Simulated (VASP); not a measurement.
Wanted: the native input for a VASP 6.6.1 run.

| Quantity | Value |
| --- | --- |
| Task | band structure |
| Functional | r2SCAN |
| Potentials or basis | VASP PAW PBE potentials, release 64 (Ba_sv, F, Li_sv) |
| Cutoff | 520 eV |
| k mesh | 8 × 8 × 8 |
| Occupations | gaussian, width 0.02 eV |
| Spin | no spin polarisation |
| Ladder | gaps |
| Further INCAR settings | ALGO = Normal; EDIFF = 1e-07; NBANDS = 25 |

The structure of BaLiF3 lies in POSCAR:

```
BaLiF3
1.0
    3.9885816400      0.0000000000      0.0000000000
    0.0000000000      3.9885816400      0.0000000000
    0.0000000000      0.0000000000      3.9885816400
Ba F Li
1 3 1
Direct
    0.0000000000      0.0000000000      0.0000000000
    0.5000000000      0.0000000000      0.5000000000
    0.5000000000      0.5000000000      0.0000000000
    0.0000000000      0.5000000000      0.5000000000
    0.5000000000      0.5000000000      0.5000000000
```

The cell comes from a database or a generator and needn't be the stable form of this composition.

One way to write it, as run:

INCAR

```
SYSTEM = BaLiF3
  PREC = Accurate
  ENCUT = 520
  EDIFF = 1E-7
  ISMEAR = 0
  SIGMA = 0.02
  LREAL = .FALSE.
  LASPH = .TRUE.
  NELM = 60
  ALGO = Normal
  ISIF = 2
  LWAVE = .FALSE.
  LCHARG = .FALSE.
  METAGGA = R2SCAN
  LMIXTAU = .TRUE.
  NBANDS = 25
  KPAR = 2
```

KPOINTS

```
Automatic mesh
0
G
  8 8 8
  0 0 0
```

KPOINTS_OPT

```
path GXMGRX,MR
15
line-mode
reciprocal
 0.0000000000  0.0000000000  0.0000000000  G
 0.0000000000  0.5000000000  0.0000000000  X

 0.0000000000  0.5000000000  0.0000000000  X
 0.5000000000  0.5000000000  0.0000000000  M

 0.5000000000  0.5000000000  0.0000000000  M
 0.0000000000  0.0000000000  0.0000000000  G

 0.0000000000  0.0000000000  0.0000000000  G
 0.5000000000  0.5000000000  0.5000000000  R

 0.5000000000  0.5000000000  0.5000000000  R
 0.0000000000  0.5000000000  0.0000000000  X

 0.5000000000  0.5000000000  0.0000000000  M
 0.5000000000  0.5000000000  0.5000000000  R
```

Potentials or basis: VASP PAW PBE potentials, release 64 (Ba_sv, F, Li_sv).

Run with:

```console
$ cat potpaw_PBE.64/Ba_sv/POTCAR potpaw_PBE.64/F/POTCAR potpaw_PBE.64/Li_sv/POTCAR > POTCAR
$ mpirun -np 2 vasp_std > vasp.out
```

Results of the run:

```json
{
  "Band gap on the k mesh": "7.33 eV, direct",
  "Band gap along the path": "7.33 eV, direct"
}
```

Caveat: spin-orbit coupling is left out, which moves the levels of the heavy elements.

Run time: 2.7 min on 2 MPI ranks on Intel(R) Xeon(R) Platinum 8488C (Sapphire Rapids), on a shared host, peak memory 0.21 GiB a rank.
